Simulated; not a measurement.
**Ge on a Hf site in HfSiO4**

Computed with a plane-wave PAW code (scalar-relativistic, PAW set soft_2): PBEsol, no spin polarisation, 420 eV cutoff, k-mesh 2×2×2.

The relaxed host crystal (Kohn–Sham gap 5.37 eV):

```cif
data_structure
_symmetry_space_group_name_H-M 'P 1'
_symmetry_Int_Tables_number 1
_cell_length_a 5.5281
_cell_length_b 5.5281
_cell_length_c 5.5281
_cell_angle_alpha 106.929
_cell_angle_beta 106.929
_cell_angle_gamma 114.685
_cell_volume 129.24
loop_
_atom_site_label
_atom_site_type_symbol
_atom_site_fract_x
_atom_site_fract_y
_atom_site_fract_z
_atom_site_occupancy
Hf1 Hf 0.00000 0.00000 0.00000 1
Hf2 Hf 0.75000 0.25000 0.50000 1
Si1 Si 0.25000 0.75000 0.50000 1
Si2 Si 0.50000 0.50000 0.00000 1
O1 O 0.13333 0.31813 0.81521 1
O2 O 0.06813 0.75292 0.68479 1
O3 O 0.06813 0.38333 0.31521 1
O4 O 0.50292 0.31813 0.18479 1
O5 O 0.68187 0.49708 0.81521 1
O6 O 0.61667 0.93187 0.68479 1
O7 O 0.24708 0.93187 0.31521 1
O8 O 0.68187 0.86667 0.18479 1
```

Supercell of 36 atoms, rows of the matrix [[1,0,1],[0,1,1],[-2,-2,-1]] times the cell vectors; Ge on a Hf site at (0.000, 0.000, 0.000) in fractions of the cell above. Atoms are relaxed at the host's cell. The cell loses 1 of its 6 Hf, so this is a heavily doped crystal.

Task: How does the lattice relax around the defect, and where do the electrons go?

Result: Distances from the Ge atom (Å), by shell of the perfect crystal:

| shell | perfect crystal | relaxed, charge 0 |
| --- | --- | --- |
| 4 O | 2.11 | 2.09 |
| 4 O | 2.25 | 2.20 |
| 2 Si | 2.98 | 2.95 |

| charge | gap of the cell on the mesh (eV) | carriers |
| --- | --- | --- |
| 0 | 1.63 | none in the bands |

On this mesh the host's own supercell has a gap of 5.38 eV.

Formation energy of the neutral defect: 8.60 eV, taking atoms from and to the elements' standard states (no corrections for gases), so it belongs to those chemical potentials alone.

Relaxed cell at charge 0:

```
HfSiO4 Ge_Hf charge 0
1.0
     0.0000    6.5820    0.0000
     6.5820    0.0000    0.0000
    -3.2910   -3.2910   -8.9492
Ge Hf Si O
1 5 6 24
Direct
  0.0000 0.0000 0.0000
  0.6667 0.6667 0.3335
  0.3333 0.3333 0.6665
  0.7500 0.2500 0.5000
  0.4171 0.9171 0.8342
  0.0829 0.5829 0.1658
  0.2500 0.7500 0.5000
  0.9170 0.4170 0.8339
  0.5830 0.0830 0.1661
  0.1649 0.1649 0.3299
  0.8351 0.8351 0.6701
  0.5000 0.5000 0.0000
  0.7138 0.8968 0.7937
  0.3763 0.5608 0.1215
  0.0419 0.2263 0.4526
  0.3106 0.9953 0.6213
  0.9783 0.6664 0.9566
  0.6438 0.3286 0.2876
  0.3106 0.6260 0.6213
  0.9783 0.2903 0.9566
  0.6438 0.9590 0.2876
  0.4107 0.2263 0.4526
  0.0799 0.8968 0.7937
  0.7452 0.5608 0.1215
  0.7737 0.5893 0.5474
  0.4392 0.2548 0.8785
  0.1032 0.9201 0.2063
  0.3740 0.6894 0.3787
  0.0410 0.3562 0.7124
  0.7097 0.0217 0.0434
  0.0047 0.6894 0.3787
  0.6714 0.3562 0.7124
  0.3336 0.0217 0.0434
  0.1032 0.2862 0.2063
  0.7737 0.9581 0.5474
  0.4392 0.6237 0.8785
```

Caveats: semilocal functionals make gaps too small, which shifts levels too; small supercell, so energies and levels can be off by tenths of an eV; the atoms kept the symmetry of the start, so a distorted state could lie lower.

Cost: 4 of the runs behind this (inputs of 12 to 36 atoms) took 4.2 to 20 s of wall time each, on 8 threads of Arm Neoverse V2. Among them: PBEsol single point (36 atoms), 4.2 s; PBEsol relaxation (36 atoms), 18 s; PBEsol cell relaxation (12 atoms), 20 s. Launch command: `dft run input.yaml --threads 8 --pin off --max-ram 16384MiB --backend cpu --events-out ev --progress --plain --runs-dir out`. This isn't a like-for-like benchmark. The machines were shared, so the times are rough. The program was a development build.
